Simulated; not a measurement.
**NiO2 (P-3m1), comparing deformations**

Level of theory: DFT PBEsol, scalar-relativistic, plane waves, PAW. Cutoff 420 eV, Γ-centred 12×12×6 k-points, Gaussian smearing of 0.05 eV. No spin polarisation. A magnetic state may lie lower. Energies are free energies at this smearing, counted from the undisturbed cell; pressure is positive in compression.

Zero of the scan (relaxed at this level; it needn't be the usual structure):

```
CELL_PARAMETERS angstrom
2.78453 0.00000 0.00000
-1.39226 2.41147 0.00000
0.00000 0.00000 4.87891
ATOMIC_POSITIONS crystal
Ni 0.00000 0.00000 0.50000
O 0.66667 0.33333 0.69121
O 0.33333 0.66667 0.30879
```

The cell holds layers and no dispersion correction was added, so their binding is poorly described.

The cell is strained by ε times a Voigt pattern (xx, yy, zz, yz, xz, xy; engineering shear) with fractional coordinates fixed. τ = (1/V0) dE/dε comes from the stress tensor. Of each scan, only the three points used here are listed.

| pattern | ε | τ (GPa) |
| --- | --- | --- |
| (0, 0, 0, 0, 0, 1) | -0.0050 | -0.68 |
| (0, 0, 0, 0, 0, 1) | 0.0000 | 0.00 |
| (0, 0, 0, 0, 0, 1) | 0.0025 | 0.34 |
| (0, 0, 0, 1, 0, 0) | -0.0050 | -0.62 |
| (0, 0, 0, 1, 0, 0) | 0.0000 | 0.00 |
| (0, 0, 0, 1, 0, 0) | 0.0050 | 0.62 |

Task: Which constants do the scans give, and which deformation costs least for the same size of strain tensor?

Result: The slope dτ/dε at zero (parabola through three points) is pᵀCp: (0, 0, 0, 0, 0, 1) gives C66 = 136 GPa; (0, 0, 0, 1, 0, 0) gives C44 = 124 GPa. The size of the strain tensor, ε:ε, is ε² times 0.5, 0.5. Per unit of it the stiffnesses are 272, 248 GPa, so (0, 0, 0, 1, 0, 0) is the softest of these: at ε:ε = (1 %)² the quadratic term costs 0.85 meV/atom against 0.93 for the stiffest. These are clamped-ion values.

Forces appear on the atoms along this scan, and letting them relax would lower the energy and soften the response.

Cost: 18 runs of about 1.7 core-minutes in all, on Intel Xeon 6975P-C (Granite Rapids) (shared hosts).